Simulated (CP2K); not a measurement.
TaSeS: band structure with LDA

The system is TaSeS.

```
CELL_PARAMETERS angstrom
3.43333 0.00000 0.00000
-1.71666 2.97335 0.00000
0.00000 0.00000 6.39995
ATOMIC_POSITIONS crystal
Ta 0.00000 0.00000 0.01060
Se 0.66667 0.33333 0.74391
S 0.33333 0.66667 0.24549
```

The cell comes from a database or a generator and needn't be the stable form of this composition.

| Item | Value |
| --- | --- |
| Program | CP2K 2026.2 |
| Task | band structure |
| Functional | LDA |
| Potentials or basis | GTH_POTENTIALS Ta GTH-PADE-q13, Se GTH-PADE-q6, S GTH-PADE-q6; TZVP-MOLOPT-PBE-GTH basis |
| Density cutoff | 6123 eV |
| k mesh | 9 × 9 × 4 |
| Occupations | fermi-dirac, width 0.05 eV |
| Spin | no spin polarisation |
| SCF solver | diagonalisation with k points |
| Quickstep method | GPW |
| EPS_DEFAULT | 1.0E-9 |
| EPS_SCF | 1.0E-6 |
| MAX_SCF | 100 |
| SCF_GUESS | ATOMIC |
| k points reduced by the point group | yes |
| Mesh centred on Gamma | yes |
| CHOLESKY | OFF |
| EPS_EIGVAL | 1.0E-7 |
| MIXING METHOD | BROYDEN_MIXING |
| MIXING ALPHA | 0.4 |
| NBUFFER | 8 |
| NGRIDS | 4 |
| Basis sets | Ta TZVP-MOLOPT-PBE-GTH-q13, Se TZVP-MOLOPT-PBE-GTH-q6, S TZVP-MOLOPT-PBE-GTH-q6 |
| Potentials | Ta GTH-PADE-q13 of GTH_POTENTIALS, Se GTH-PADE-q6 of GTH_POTENTIALS, S GTH-PADE-q6 of GTH_POTENTIALS |
| ADDED_MOS | [15] |
| Points a segment of the path (NPOINTS) | 8 |
| Bands added on the path | 6 |
| REL_CUTOFF (Ry) | 60 Ry |
| MIXING BETA (1/bohr) | 1.5 1/bohr |
| CUTOFF of the grids | 450 Ry |

```yaml
Pressure: -6.2 GPa
Largest_force: 0.229 eV/Å
Band_gap_on_the_k_mesh: none (metal or under the smearing width)
Mulliken_charges: Ta -0.50; Se +0.45; S +0.05 e
```

Forces in eV/Å, atoms in the order of the input:
```
Ta   0.000  0.000 -0.097
Se   0.000  0.000  0.229
S    0.000  0.000 -0.132
```

Stress tensor (GPa, compression positive):
```
-7.27  0.00  0.00
 0.00 -7.27  0.00
 0.00  0.00 -4.06
```

Levels at the corners of the path, in eV from the Fermi level:
```tsv
point	band 10	band 11	band 12	band 13	band 14	band 15
Γ	-1.63	-0.33	-0.33	0.04	0.29	0.29
M	-3.62	-3.25	-1.77	-0.92	2.61	3.05
K	-3.74	-3.48	-3.22	1.41	1.83	1.95
Γ	-1.63	-0.33	-0.33	0.04	0.29	0.29
A	-3.55	-0.43	-0.43	0.27	0.27	0.85
L	-3.70	-2.34	-1.58	-1.23	2.61	3.02
H	-3.66	-3.45	-3.40	1.27	1.30	1.45
A	-3.55	-0.43	-0.43	0.27	0.27	0.85
L	-3.70	-2.34	-1.58	-1.23	2.61	3.02
M	-3.62	-3.25	-1.77	-0.92	2.61	3.05
K	-3.74	-3.48	-3.22	1.41	1.83	1.95
H	-3.66	-3.45	-3.40	1.27	1.30	1.45
```

Run time: 34 s on 1 thread of Arm Neoverse V1, with other jobs on the host, peak memory 0.32 GiB.

Caveat: Mulliken charges move with the basis; spin-orbit coupling is left out, which moves the levels of the heavy elements; the basis of atomic orbitals isn't converged, which shifts pressures, moduli and gaps.
